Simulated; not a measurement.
## Si with Ge replacing Si: Gradients around a point defect

Defect: Ge replacing Si, neutral cell, 54 atoms; a supercell of Si (diamond type, Fd-3m) built from an entry of the Crystallography Open Database (COD), with the ions relaxed around the defect (PBE).

```
Ge Si
1.0
     0.00000    8.14605    8.14605
     8.14605    0.00000    8.14605
     8.14605    8.14605    0.00000
Ge Si
1 53
Direct
  0.00000 0.00000 0.00000
  0.00000 0.00000 0.33384
  0.00000 0.00000 0.66615
  0.00000 0.33384 0.00000
  0.99996 0.33335 0.33335
  0.00000 0.33384 0.66615
  0.00000 0.66615 0.00000
  0.00000 0.66615 0.33384
  0.00007 0.66664 0.66664
  0.33384 0.00000 0.00000
  0.33335 0.99996 0.33335
  0.33384 0.00000 0.66615
  0.33335 0.33335 0.99996
  0.33335 0.33335 0.33335
  0.33334 0.33334 0.66666
  0.33384 0.66615 0.00000
  0.33334 0.66666 0.33334
  0.33334 0.66666 0.66666
  0.66615 0.00000 0.00000
  0.66615 0.00000 0.33384
  0.66664 0.00007 0.66664
  0.66615 0.33384 0.00000
  0.66666 0.33334 0.33334
  0.66666 0.33334 0.66666
  0.66664 0.66664 0.00007
  0.66666 0.66666 0.33334
  0.66664 0.66664 0.66664
  0.08462 0.08462 0.08462
  0.08336 0.08336 0.41664
  0.08462 0.08462 0.74614
  0.08336 0.41664 0.08336
  0.08336 0.41664 0.41664
  0.08339 0.41661 0.75000
  0.08462 0.74614 0.08462
  0.08339 0.75000 0.41661
  0.08339 0.75000 0.75000
  0.41664 0.08336 0.08336
  0.41664 0.08336 0.41664
  0.41661 0.08339 0.75000
  0.41664 0.41664 0.08336
  0.41668 0.41668 0.41668
  0.41668 0.41668 0.74997
  0.41661 0.75000 0.08339
  0.41668 0.74997 0.41668
  0.41661 0.75000 0.75000
  0.74614 0.08462 0.08462
  0.75000 0.08339 0.41661
  0.75000 0.08339 0.75000
  0.75000 0.41661 0.08339
  0.74997 0.41668 0.41668
  0.75000 0.41661 0.75000
  0.75000 0.75000 0.08339
  0.75000 0.75000 0.41661
  0.75000 0.75000 0.75000
```

Atom numbers follow the list; atoms alike are taken as one site, whose name carries the number of the first.

The defect sits at fractional position (0.0000, 0.0000, 0.0000).

The numbers come from a DFT calculation (PBE, plane waves and PAW (field gradients read without the response of the frozen cores, which leaves them typically 4 to 6 % off), scalar-relativistic, 420 eV cutoff, Γ-centred 3×3×3 k-points, Fermi–Dirac smearing 0.01 eV).

Conventions: |V_zz| ≥ |V_yy| ≥ |V_xx|, η = (V_xx − V_yy)/V_zz, C_Q = eQV_zz/h.

Moments used: Q(73Ge) = -196.0 mb. A dash for C_Q marks nuclei without such a moment.

Q: List the sites by distance from the defect with their parameters.

A: The run is not spin-polarised.

```
site  atoms alike  distance (Å)  to the next image (Å)  V_zz (10²¹ V/m²)     η  C_Q (MHz)
  Ge            1          0.00                  11.52              0.00     –          0
Si28            4          2.39                   9.67              0.71  0.00          –
 Si2           12          3.85                   7.67              0.10  0.85          –
Si33           12          4.50                   8.03             0.017  0.62          –
Si15            6          5.43                   8.59            <0.005     –          –
Si29            6          5.92                   5.92            -0.091  0.80          –
 Si5            8          6.65                   6.65            <0.005     –          –
Si54            1          7.05                   7.05              0.00     –          –
Si41            4          7.05                   7.05            <0.005     –          –
```

In the pure host every site is cubic and has no gradient, so all of these come from the defect and its images; values under about 0.05 can also be noise of the relaxation.

The impurity has 4 Si at 2.39 Å.

The defect repeats with the cell of 54 atoms, so it feels its images. Si29, Si5, Si54 and Si41 lie about as near to a second image as to the first, so V_zz and η there (zeros too) aren't those beside a lone defect. The relaxation keeps the site symmetry -43m of the start, so the impurity can't leave its site; a start off the site could end lower. With a gap of 0.6 eV on this mesh, small gradients can still move by 0.1 × 10²¹ V/m² or more as the k-mesh gets denser. Where η is near 1 the sign of V_zz means little.

The relaxation (3 steps) took 2 min of wall time (6.8 min of CPU time) and 3.5 GiB at its peak, on 4 threads of Arm Neoverse V1 (aarch64; 28 cores open to the job, memory cap 8.0 GiB, no GPU), a shared host with a load of 1.2 a core.
